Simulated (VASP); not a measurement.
A run of VASP 6.6.1 is set up as follows.

INCAR

```
SYSTEM = MgSe
  PREC = Accurate
  ENCUT = 900
  EDIFF = 1E-8
  ISMEAR = 0
  SIGMA = 0.02
  LREAL = .False.
  LASPH = .True.
  NELM = 100
  ALGO = Normal
  ISIF = 2
  LWAVE = .False.
  LCHARG = .False.
  GGA = PE
  ADDGRID = .False.
```

Contents of KPOINTS:

```
Automatic mesh
0
Gamma
  8 8 8
  0 0 0
```

Contents of POSCAR:

```
MgSe
1.0
    0.0000000000      2.9689276942      2.9689276942
    2.9689276942      0.0000000000      2.9689276942
    2.9689276942      2.9689276942      0.0000000000
Se Mg
1 1
Direct
    0.7640400000      0.7256430000      0.7581020000
    0.0099630000     -0.0140250000     -0.0074410000
```

Potentials or basis: VASP PAW PBE potentials, release 64 (Se, Mg).

Command:

```console
$ cat potpaw_PBE.64/Se/POTCAR potpaw_PBE.64/Mg/POTCAR > POTCAR
$ mpirun -np 1 vasp_std > vasp.out
```

Task: What does it give for the largest force?

Result: 0.310 eV/Å.

Task: What does it give for the pressure?

Result: 1.4 GPa.

Task: Estimate the band gap on the k mesh.

Result: 2.58 eV, direct.

Stress tensor (GPa, compression positive):
```
 1.43 -0.30  1.05
-0.30  1.34  0.24
 1.05  0.24  1.43
```

The PBE single point behind this (2 atoms in its input) needed 1.9 min of wall time on one MPI rank of Intel Xeon 6975P-C (Granite Rapids). The host was shared with other jobs, which can slow a run.
